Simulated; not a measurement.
Write the native input for the program that does the following.

| Property | Result |
| --- | --- |
| Task | band structure |
| Functional | LDA |
| Potentials or basis | all-electron LAPW, scalar-relativistic |
| Cutoff | 251 eV (chosen from the basis error) |
| Basis error allowed | 0.002 eV/atom |
| k mesh | 9 × 9 × 9 |
| Occupations | fermi-dirac, width 0.05 eV |
| Spin | no spin polarisation |

The system is Zr2CN.

```xyz
4
Lattice="1.6450 0.9497 5.3726 -1.6450 0.9497 5.3726 0.0000 -1.8995 5.3726" Properties=species:S:1:pos:R:3 pbc="T T T"
Zr    0.0000    0.0000    4.0445
Zr    0.0000    0.0000   12.0734
N     0.0000    0.0000    8.0589
C     0.0000    0.0000    0.0000
```

The cell comes from a database or a generator and needn't be the stable form of this composition.

The input as run:

input.yaml

```yaml
crystal:
  lattice:
    - [1.644982798, 0.9497312612, 5.3726182906]
    - [-1.644982798, 0.9497312612, 5.3726182906]
    - [0.0, -1.8994625224, 5.3726182906]
  atoms:
    - { symbol: Zr, position: [0.25093274, 0.25093274, 0.25093274] }
    - { symbol: Zr, position: [0.74906726, 0.74906726, 0.74906726] }
    - { symbol: "N", position: [0.5, 0.5, 0.5] }
    - { symbol: C, position: [0.0, 0.0, 0.0] }
kpoints:
  mp_grid: { grid: [9, 9, 9] }
  band_path:
    path:
      - [0.0, 0.0, 0.0]
      - [0.5, 0.0, 0.0]
      - [0.5, 0.1874990153, -0.1874990153]
    npoints: 10
scf:
  occupations: { method: fermi_dirac, width: 0.05 }
hamiltonian:
  xc: lda
  pseudopotentials: { kind: all_electron, lapw: { basis_error: 0.002 } }
output:
  forces: true
  stress: true
  eigenvalues: true
```

Potentials or basis: all-electron LAPW, scalar-relativistic.

The run is started by

```bash
$ dft run input.yaml --threads 2 --pin off --max-ram 8192MiB --backend cpu --events-out ev --progress --plain --runs-dir out
```

Results of the run:

```
Pressure                : -10.3 GPa
Largest force           : 0.107 eV/Å
Band gap along the path : none (metal or under the smearing width)
```

Run time: 28 s on 2 threads of Arm Neoverse V2, with other jobs on the host, peak memory 0.6 GiB.
